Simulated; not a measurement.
The system is CrB2.

```
Cr B
1.0
     2.97000    0.00000    0.00000
    -1.48500    2.57210    0.00000
     0.00000    0.00000    3.07000
Cr B
1 2
Direct
  0.00000 0.00000 0.00000
  0.66667 0.33333 0.50000
  0.33333 0.66667 0.50000
```

* Program: an electronic-structure code
* Task: relaxation of cell and atoms
* Functional: PBEsol
* Potentials or basis: built-in PAW
* Cutoff: 420 eV (not typed: the program's choice for these potentials)
* k mesh: 10 × 10 × 9
* Occupations: fermi-dirac, width 0.05 eV
* Spin: collinear spin, ferromagnetic start
* Starting moments: [3.0, 0.0, 0.0] μB

At the start: volume 7.82 Å³/atom.

**Question.** How do energy, volume and symmetry change on relaxing?

**Answer.** It ends after 10 steps and the volume is 7.36 Å³/atom (-5.9 %); space group P6/mmm (No. 191, to 0.05 Å); moment 0.53 μB per cell.

Step by step:
```csv
step,energy change (eV),largest force (eV/Å),volume (Å³)
1,0.0000,0.0000,23.45
2,-0.0395,0.0000,22.81
3,-0.0539,0.0000,22.20
4,-0.0560,0.0000,22.05
5,-0.0574,0.0000,22.05
6,-0.0575,0.0000,22.09
7,-0.0576,0.0000,22.09
8,-0.0562,0.0000,22.09
9,-0.0562,0.0000,22.08
10,-0.0562,0.0000,22.08
```

Final structure:
```
Cr B
1.0
     2.96315    0.00000    0.00000
    -1.48157    2.56616    0.00000
     0.00000    0.00000    2.90346
Cr B
1 2
Direct
  0.00000 0.00000 0.00000
  0.66667 0.33333 0.50000
  0.33333 0.66667 0.50000
```

Caveat: the plane-wave basis is chosen anew once the cell has moved, so the energies of steps on either side of that aren't comparable; a cell with one magnetic atom can't hold antiferromagnetic order, which such compounds often take; the PAW data sets come from PBE, with cores solved anew for the run's functional, which leaves a small shift of forces and pressure.

Cost: the PBEsol cell relaxation behind this (3 atoms in its input) took 6.7 s (wall time) on 2 threads of AMD EPYC 9R45 (Zen 5), with a peak memory of 0.4 GiB. Command: `dft run input.yaml --threads 2 --pin off --max-ram 5632MiB --backend cpu --events-out ev --progress --plain --runs-dir out`. The host was shared, and the program was a development build.
